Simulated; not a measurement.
GeS2 (started from an entry of an open crystallographic database), relaxed with r2SCAN: 5 runs in a PAW code, each a calculation of independent-particle optics. It is tetragonal, I-42d (No. 122); a = 5.683 Å, c = 9.007 Å in the conventional setting, 24.24 Å³ an atom. Around Ge lie 4 S at 2.23 Å; around S lie 2 Ge at 2.23 Å. No spin polarisation and no zero-point or thermal motion.

```xyz
6
Lattice="-2.8415 2.8415 4.5036 2.8415 -2.8415 4.5036 2.8415 2.8415 -4.5036" Properties=species:S:1:pos:R:3 pbc="T T T"
Ge    0.0000    0.0000    0.0000
Ge    0.0000    2.8415    2.2518
S     1.2955    1.4207    1.1259
S    -1.4207    1.5459    3.3777
S     1.5459    1.4207    5.6295
S     4.2622    1.2955   -1.1259
```

On meshes this coarse, single peaks can be features of the mesh. No local fields, no excitons; the zone sum runs over the cells of the mesh, and ε∞ includes the bands left out of the spectrum. Up to four peaks are listed, those above 15 % of the tallest and inside the complete range; the four can differ from row to row. Rows marked drawn have settings drawn at random (some not listed).

```
functional  k mesh  broadening (eV)    scissors (eV)  range (eV)  settings  direct gap on the mesh before scissors (eV)  ε∞ xx  ε∞ yy  ε∞ zz  complete up to (eV)  tallest peaks of mean ε₂ (eV)
       PBE   6×6×6              0.1             0.00        0–15    chosen                                         2.72   6.83   6.83   6.38                 15.0            3.25 4.85 5.20 5.80
    r2SCAN   6×6×6              0.1             0.00        0–15    chosen                                         3.18   6.16   6.16   5.73                 15.0            5.25 5.55 6.25 7.15
       PBE   6×6×6              0.1  1.13 (to HSE06)        0–15    chosen                                         2.72   5.84   5.84   5.45                 15.0            4.35 6.00 6.35 6.90
    PBEsol   4×4×4             0.05             0.00      0.5–20     drawn                                         2.63   7.05   7.05   6.60                 20.0            3.20 4.80 5.05 5.70
       PBE   6×6×6              0.4             0.30      0.5–10     drawn                                         2.72   6.64   6.64   6.20                 10.0                           5.50
```

The fundamental gap is indirect (2.62 eV with PBE on 6×6×6); the table holds the direct one. The two differ by only 0.09 eV.

The runs are scalar-relativistic, without spin-orbit coupling.

Cost: 5 timed runs behind this (inputs of 6 atoms) took 38 s to 1.7 min of wall time each (median 54 s), on 2 threads of AMD EPYC 7R13 (Zen 3). Launch command: `dft run input.yaml --threads 2 --pin off --max-ram 20275MiB --backend cpu --events-out ev --progress --plain --runs-dir out`. The hosts were shared with other jobs. The program was a development build.
